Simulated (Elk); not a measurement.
**Zn L3-edge absorption of ErZn**

```
Er Zn
1.0
     3.50790    0.00000    0.00000
     0.00000    3.50790    0.00000
     0.00000    0.00000    3.50790
Er Zn
1 1
Direct
  0.00000 0.00000 0.00000
  0.50000 0.50000 0.50000
```

Atom numbers follow the list: Er1, Zn2.

The cell is the one relaxed in the Materials Project (mp-1660), not relaxed further here; entries there can be hypothetical.

Where the f shell is localised, expect the real compound to differ from this run without U.

Runs of this kind can end on a higher state of the open shell or of the magnetic order, so this needn't be the ground state of the method.

These are results of DFT, PBE, all-electron APW+lo, Dirac cores, scalar-relativistic bands with second-variational spin-orbit coupling in Elk 11.2.3 with local patches, not measurements.

The runs use a Γ-centred 8×8×8 k mesh, Fermi–Dirac smearing of 0.272 eV, R·Kmax = 8 on the mean sphere radius, lmax = 10, spin-polarised from start moments Er1 up, magnetisation along z, ending with a spin moment of 2.26 μB in the cell; no run of a second program bears this one out, and levels, gaps and moments can depend on Elk's basis and start; Elk's second-variational spin–orbit coupling lacks p1/2 local orbitals, so p splittings of heavy atoms come out low, by 10 to 20 %.

The Zn 2p shell is put among the bands by a local orbital, and Im ε is summed over dipole transitions between independent particles: no core hole and no many-body shifts, Lorentzian width 0.27 eV, then smoothed by a Gaussian of σ = 0.45 eV. The mean is that of the xx, yy and zz components. Energies count from the threshold (the core level to the lowest empty state), 993 eV on the Kohn–Sham scale; measured edges lie higher. Transitions from the deeper spin–orbit partner start 23.5 eV higher and lie outside the range shown. Heights depend on the basis, and the smearing of the occupations adds weight just under the threshold. Peak positions grow less certain, by 1 to 2 eV, past some 12 eV over an onset, and fine ripples come from the finite k mesh.

Intensity scaled to 100 at the maximum of the mean:

```tsv
E − threshold (eV)	mean
-1.4	6
-0.5	20
0.3	48
1.2	55
2.0	66
2.9	68
3.7	85
4.6	81
5.4	53
6.3	41
7.1	45
8.0	53
8.8	77
9.7	84
10.5	84
11.4	82
12.2	94
13.1	86
13.9	82
14.8	96
15.6	97
16.5	78
17.4	82
```

Task: List the distinct peaks of the mean spectrum (prominence of 5 units or more within this range), on the full energy grid.

Result: 4.2 eV (91), 12.5 eV (95), 15.2 eV (100).

Timing: the Elk run behind this (2 atoms in its input) needed 20 min of wall time on one thread of Arm Neoverse N1. Command: `OMP_NUM_THREADS=1 elk`. The host was shared, so the time is rough.
